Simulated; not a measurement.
Two runs on Ag3Sb

The cell is the one relaxed in the Materials Project (mp-2273), not relaxed further here; entries there can be hypothetical.

First run: DFT, LDA, all-electron PAW with datasets made for the crystal, scalar-relativistic.

Command: `dft run input.yaml --threads 1 --pin off --max-ram 4096MiB --backend cpu --events-out ev --progress --plain --runs-dir out` The run took 2.1 min on 1 thread of Arm Neoverse V1, with other jobs on the host, peak memory 1.3 GiB.

```yaml
crystal:
  lattice:
    - [3.259365, 0.0, 0.0]
    - [0.0, 4.813736, 0.0]
    - [0.0, 0.0, 5.167705]
  atoms:
    - { symbol: Ag, position: [0.5, 0.5, 0.830887] }
    - { symbol: Ag, position: [0.0, 0.5, 0.349095] }
    - { symbol: Ag, position: [0.5, 0.0, 0.497296] }
    - { symbol: Sb, position: [0.0, 0.0, 0.002722] }
kpoints:
  mp_grid: { grid: [13, 9, 8] }
  band_path:
    path:
      - [0.0, 0.0, 0.0]
      - [0.5, 0.0, 0.0]
      - [0.5, 0.5, 0.0]
      - [0.0, 0.5, 0.0]
      - [0.0, 0.0, 0.0]
      - [0.0, 0.0, 0.5]
      - [0.5, 0.0, 0.5]
      - [0.5, 0.5, 0.5]
      - [0.0, 0.5, 0.5]
    npoints: 8
scf:
  occupations: { method: fermi_dirac, width: 0.03 }
hamiltonian:
  xc: lda
  pseudopotentials: { kind: all_electron, datasets: crystal }
output:
  forces: true
  stress: true
  eigenvalues: true
  efg: { contact_densities: true }
```

Result: converged; pressure -8.82 GPa; largest force 0.140 eV/Å; no gap on the k mesh; 10 SCF iterations.

No spin–orbit coupling, which matters for the heavy atoms here.

The input is then changed:

```diff
@@ -25,4 +25,5 @@
 scf:
   occupations: { method: fermi_dirac, width: 0.03 }
+  mixing: { preconditioner: none }
 hamiltonian:
   xc: lda
```

What does the second run give?

It converged; energy at zero smearing 0.0 meV/atom from the first run; pressure -8.83 GPa; largest force 0.140 eV/Å; no gap on the k mesh; 12 SCF iterations.

The results part of its log:

```
SCF 1 converged in 12 iterations: F = -609791.201700 eV  dr2 = 1.79e-8
  Residual-converged pass: ⟨swp⟩=2.1  Hψ=6486  notcnv=0  max |occ|·‖R‖ = 6.5e-6 eV (tolerance 6.7e-6 eV)  dr2=1.78e-8  dr2_onsite=5.47e-8  max |Δocc| = 1.7e-10
  greatest PAW one-centre occupation: 0.922 electrons in one spin orbital (limit 2), on the Ag atom at site 1 (counted from 0), in its partial waves of l = 2
NSCF: frozen V_eff on 65 k-points
SCF converged after 12 iterations
Free energy (F): -609791.201700 eV
Harris-Foulkes:  -609791.201700 eV  (|F-HF|=1.98e-8)
Internal energy: -609791.198827 eV  (E = F + TS)
E sigma→0 (E₀):  -609791.200263 eV
Entropy (-TS):   -0.002873 eV (-0.718 meV/atom)
Past the cutoff: the bands carry plane waves up to 1.75 times it, of which those up to 1.5 times it add -0.000434 eV an atom, each by itself; the spheres take 0.000450 eV an atom off the energy for waves past 1.75 times it
By the cutoff:   a pressure is off by up to 0.009 GPa (1.2 times the spheres' own share and the shells' term, over an atom's volume, and 0.004 GPa: a bound that held against runs at twice the plane waves)
Past the cutoffs: a stress includes 0.0014 GPa for waves and charges beyond them, in addition to the slope of what the spheres take
In the spheres:  the bands' charges fall short by 1.2e-6 e at most (sound up to 1e-3), those of shells solved beside the bands by 7.1e-7 e (sound up to 5e-4)
Fermi energy:    16.271571 eV
--- Per-component energies (eV) ---
  The terms above E_closure are by the made datasets' own strengths, without shells solved beside the bands.
--- Forces (eV/Å), atoms counted from 1 ---
  atom   1  Ag     0.00000000     0.00000000    -0.13996583
  atom   2  Ag     0.00000000     0.00000000     0.09915275
  atom   3  Ag     0.00000000     0.00000000     0.01995146
  atom   4  Sb     0.00000000     0.00000000     0.02085399
  max |Σ_I F_I| component: 7.64e-6 eV/Å
--- Stress (GPa, compression-positive) ---
       -7.804151       0.000000       0.000000
        0.000000      -9.465508       0.000000
        0.000000       0.000000      -9.205423
  P = ⅓ Tr σ = -8.8250 GPa (-88.250 kbar)
  It holds what live shells' own plane waves past their cutoff add
--- PAW observables at the nuclei: V_zz in 10²¹ V/m², potentials from the cell's mean, atoms counted from 1 ---
  atom   1  Ag V_zz =    -1.958452   η = 0.0195   by run symmetry: allowed
            electrostatic potential = -7476.522633 V   contact ρ = 944522.665757 e/Å³
  atom   2  Ag V_zz =    -1.893872   η = 0.3722   by run symmetry: allowed
            electrostatic potential = -7476.629233 V   contact ρ = 944522.044192 e/Å³
  atom   3  Ag V_zz =    -3.663640   η = 0.0242   by run symmetry: allowed
            electrostatic potential = -7476.480767 V   contact ρ = 944522.621739 e/Å³
  atom   4  Sb V_zz =    -6.200308   η = 0.8398   by run symmetry: allowed
            electrostatic potential = -8409.345759 V   contact ρ = 1344643.331823 e/Å³
--- Band table (eV; the first three rows and the last of 175) ---
  k-point 0: bands = ["4.9608", "10.2925", "10.6877", "10.7319", "10.7825", "11.4149", "11.4833", "11.6244", "11.8971", "11.9847", "12.0370", "12.1220", "12.1763", "12.4908", "13.0214", "13.0548", "13.6483", "13.6587", "14.4332", "16.8373", "19.0967"]
  k-point 1: bands = ["5.0090", "10.2971", "10.6256", "10.7070", "10.8367", "11.4216", "11.5033", "11.5283", "11.8408", "11.9574", "12.0252", "12.1097", "12.1660", "12.3635", "12.9847", "13.0243", "13.1884", "13.9248", "15.1536", "16.9296", "19.2018"]
  k-point 2: bands = ["5.1344", "10.0589", "10.5760", "10.7641", "10.9322", "11.3449", "11.4383", "11.6546", "11.6604", "11.9063", "12.0015", "12.0889", "12.1406", "12.2214", "12.7520", "12.7954", "13.0310", "14.5118", "15.7900", "17.5008", "19.1082"]
  k-point 174: bands = ["7.1845", "10.4285", "10.5029", "10.7949", "11.0523", "11.2610", "11.5176", "11.7142", "11.8866", "12.1159", "12.2467", "12.4321", "12.6576", "12.7374", "12.8379", "12.9874", "12.9985", "14.0468", "14.5564", "16.0918", "17.7052"]
```
